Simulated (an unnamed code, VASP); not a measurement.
This is a calculation of HgS for the unnamed code.

Contents of input.yaml:

```yaml
crystal:
  lattice:
    - [0.0, 2.92585, 2.92585]
    - [2.92585, 0.0, 2.92585]
    - [2.92585, 2.92585, 0.0]
  atoms:
    - { symbol: Hg, position: [0.0, 0.0, 0.0] }
    - { symbol: S, position: [0.75, 0.75, 0.75] }
hamiltonian:
  xc: pbe
  pseudopotentials: { kind: paw }
kpoints:
  mp_grid: { grid: [8, 8, 8] }
scf:
  occupations: { method: fermi_dirac, width: 0.05 }
output:
  forces: true
  stress: true
relax:
  f_tol: 0.01
  max_steps: 40
  cell: { stress_tol: 0.05 }
```

Potentials or basis: unnamed-code PAW.

Launch:

```sh
$ dft run input.yaml --threads 2 --pin off --max-ram 5632MiB --backend cpu --events-out ev --progress --plain --runs-dir out
```

Question: Translate it to VASP 6.6.1. Potentials there: VASP PAW PBE potentials, release 64 (Hg, S).

Answer: As run (the cutoff follows the program's own potentials):

INCAR

```
PREC = Accurate
ENCUT = 600
EDIFF = 1E-6
ISMEAR = -1
SIGMA = 0.05
LREAL = False
LASPH = True
NELM = 60
ALGO = Normal
ISIF = 3
LWAVE = False
LCHARG = False
GGA = PE
IBRION = 2
NSW = 40
EDIFFG = -0.01
```

File KPOINTS:

```
regular mesh
0
Gamma
  8 8 8
```

POSCAR

```
HgS
1.0
    0.0000000000      2.9258500000      2.9258500000
    2.9258500000      0.0000000000      2.9258500000
    2.9258500000      2.9258500000      0.0000000000
Hg S
1 1
Direct
    0.0000000000      0.0000000000      0.0000000000
    0.7500000000      0.7500000000      0.7500000000
```

Potentials or basis: VASP PAW PBE potentials, release 64 (Hg, S).

Launch:

```sh
$ cat potpaw_PBE.64/Hg/POTCAR potpaw_PBE.64/S/POTCAR > POTCAR
$ mpirun -np 1 vasp_std > vasp.out
```

Both were run:

|  | VASP | unnamed code | unnamed code less VASP |
| --- | --- | --- | --- |
| relaxed volume (Å³/atom) | 27.00 | 26.89 | -0.109 |
| relaxed cell length with the largest relative difference (Å) | 4.243 | 4.237 | -0.0057 |
| energy change over the relaxation (meV/atom) | -26 | -23 | +3.6 |

The two sets of potentials don't hold the same shells in valence.

Caveats: the plane-wave basis is chosen anew once the cell has moved, so the energies of steps on either side of that aren't comparable (unnamed code). Spin-orbit coupling is left out, which matters for the levels of Hg. Zero-point motion and thermal expansion aren't in these numbers. PBE usually gives volumes a little too large and moduli too small.

How long it took:

- unnamed code: 4.1 s of wall time on 2 threads of an Arm Neoverse V1, started by `dft run input.yaml --threads 2 --pin off --max-ram 5632MiB --backend cpu --events-out ev --progress --plain --runs-dir out`.

Each time is that of a single run on a host shared with other jobs, which can slow it. The unnamed code's time covers its whole relaxation, of 4 steps. The unnamed code was a development build. These times show the scale of the cost.
